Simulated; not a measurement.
**Electron masses and the choice of a transistor channel**

Plane-wave DFT, PBEsol, scalar-relativistic PAW potentials, cutoff 420 eV, no spin-orbit coupling; no spin polarisation. Relaxed crystals whose conduction band edge is a single valley at Γ; masses by central differences along the Cartesian axes of the standard setting. A star marks a structure that wasn't matched here to a measured phase, so it may never have been made and needn't be stable; unstarred phases aren't always the most stable ones.

```tsv
crystal	gap (eV)	gap kind	m_x	m_y	m_z (mₑ)
InGaP₂ (R3m)*	0.66	direct	0.0717	0.0717	0.111
SnO₂ (I4_1/amd)*	1.53	indirect	0.225	0.225	0.201
GaN (P6_3mc)	1.88	direct	0.173	0.173	0.156
InGa₂N₃ (Cmc2_1)*	1.00	direct	0.111	0.11	0.106
AlGaAs₂ (R3m)*	0.82	direct	0.0554	0.0554	0.0818
```

Problem. Take a film 3 nm thick, normal along z, current along x, at 300 K. Work out the injection velocity, the density-of-states capacitance and the confinement shift.

Solution. For a non-degenerate gas v_T = √(2k_BT/πm_x) = 5.38×10⁶ cm/s ÷ √(m_x/mₑ); one valley with both spins has C_Q = e²√(m_x m_y)/πħ² = 66.9 μF/cm² × √(m_x m_y)/mₑ; hard walls lift the first subband by ħ²π²/(2m_z t²) = 376 meV nm² ÷ (t² m_z/mₑ).
| crystal | v_T (10⁷ cm/s) | C_Q (μF/cm²) | shift (meV) |
| --- | --- | --- | --- |
| InGaP₂ (R3m)* | 2.01 | 4.8 | 376 |
| SnO₂ (I4_1/amd)* | 1.13 | 15.1 | 208 |
| GaN (P6_3mc) | 1.29 | 11.6 | 268 |
| InGa₂N₃ (Cmc2_1)* | 1.61 | 7.4 | 394 |
| AlGaAs₂ (R3m)* | 2.29 | 3.7 | 511 |

Problem. With a gate oxide of 1 nm equivalent thickness (3.45 μF/cm²), which gives the most current per gate overdrive in the ballistic limit?

Solution. The gate capacitance is the series value C_G = 1/(1/C_ox + 1/C_Q), and the current goes as C_G v_T: AlGaAs₂ (R3m)* 1.00, InGaP₂ (R3m)* 0.99, InGa₂N₃ (Cmc2_1)* 0.93, GaN (P6_3mc) 0.84, SnO₂ (I4_1/amd)* 0.78 (relative). For an isotropic mass C_G v_T peaks where C_Q = C_ox, at about 0.05 mₑ. This measure doesn't part those within 10 % of the top value: AlGaAs₂ (R3m)*, InGaP₂ (R3m)*, InGa₂N₃ (Cmc2_1)*. C_Q is the degenerate value and v_T the non-degenerate one; at high drain bias only forward-going states fill, which halves C_Q, while degeneracy raises the velocity, so values within about 10 % of each other aren't ranked. Scattering and the charge centroid are left out, and so are side valleys, which confinement lifts less and can make the lowest. Where the shift is over a third of the gap (InGaP₂ (R3m)*, InGa₂N₃ (Cmc2_1)*, AlGaAs₂ (R3m)*) the band isn't parabolic that far up, so the true shift is smaller and the mass larger. Semilocal functionals give gaps too small and so, as a rule, masses too light.

Cost: about 21 core-minutes for the runs cited, on Intel Xeon Platinum 8259CL (Skylake/Cascade Lake), Arm Neoverse N1, Intel Xeon Platinum 8375C (Ice Lake) and other processors (shared hosts).